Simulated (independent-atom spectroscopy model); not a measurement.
K₃LuCl₆: ion backscattering

Material: K₃LuCl₆, density 2.547 g/cm³ (from a DFT-relaxed cell). Calculated for a thin film: kinematic factor at the mean atomic weight, Rutherford cross section in the laboratory frame with L'Ecuyer screening, area = atoms × cross section. Energy loss, isotope splitting and nuclear resonances are left out, resolution is ideal, and atoms about as light as the ion give no peak.

Conditions: 2 MeV ⁴He ions, scattering angle 170°.

```csv
energy (keV),assignment,relative intensity,kinematic factor,cross section (b/sr)
1275,Cl,34.0,0.6375,0.370
1330,K,21.3,0.6651,0.464
1826,Lu,100.0,0.9132,6.53
```

Q: How do the shares of the listed intensity compare with the atomic fractions?

A: Lu: 64.4 % of the intensity, 10.0 % of the atoms; Cl: 21.9 % of the intensity, 60.0 % of the atoms; K: 13.7 % of the intensity, 30.0 % of the atoms. The Rutherford cross section grows roughly as Z².
